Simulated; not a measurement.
## CdSe: the change of energy above lowest point with volume scale

All results are calculated. Free energy against uniform scaling of the volume at fixed shape and fractions; periodic cell, basis, potentials, k mesh and filling as listed.

The cell before it is scaled or strained (space group Fm-3m, No. 225):
```
cell vectors (Å)
   0.0000     2.8835     2.8835
   2.8835     0.0000     2.8835
   2.8835     2.8835     0.0000
atoms (fractions of the cell vectors)
Cd  0.00000  0.00000  0.00000
Se  0.50000  0.50000  0.50000
```

Settings of every row: functional PBEsol; dispersion none; potentials PAW; wave cutoff 500 eV; density cutoff 2000 eV; k mesh 6x6x6; k shift 0x0x0; occupations fermi dirac; smearing width 0.05 eV; spin none.

Limits: coarse k mesh, up to 40 meV an atom off; minimum outside the range; the cell comes from a prototype or a list of computed structures and needn't be the stable phase.

```csv
row,volume scale,V (Å³/atom),energy above lowest point (meV/atom)
1,0.9406,22.551,0
2,0.9703,23.263,7.9
3,1,23.975,23.4
4,1.0297,24.687,?
5,1.0594,25.399,72.7
```

Question: what energy above lowest point should row 4 give?

Worked fit of energy above lowest point. Take u = (V_r/V)^(2/3) − 1 with V_r = 23.619 Å³ an atom, which is twice the finite (Eulerian) strain; such expansions in the strain, on which the Birch-Murnaghan equation of state is built, carry the rest volume and the bulk modulus. The shown rows have u = 0.03133, 0.01018, -0.00992, -0.04728. Least squares give energy above lowest point = 14.78 − 772.2 × u + 9578 × u² meV/atom; a straight line predicts inner rows, each left out in turn, worse (root mean square 9.3 against 0.034 meV/atom). All shown rows lie on it to the printed digit. The withheld row has u = -0.02905, so the fit gives 14.78 − 772.2 × (-0.02905) + 9578 × (-0.02905)² = 45.3 meV/atom.

The calculation gave 45.3 meV/atom. The fit meets it to the printed digit.

Cost: 5 timed runs behind this (inputs of 2 atoms) took 0.88 to 1.2 s of wall time each (median 0.99 s), on one thread of Intel Xeon at 2.3 GHz. The hosts were shared, and the program was a development build.
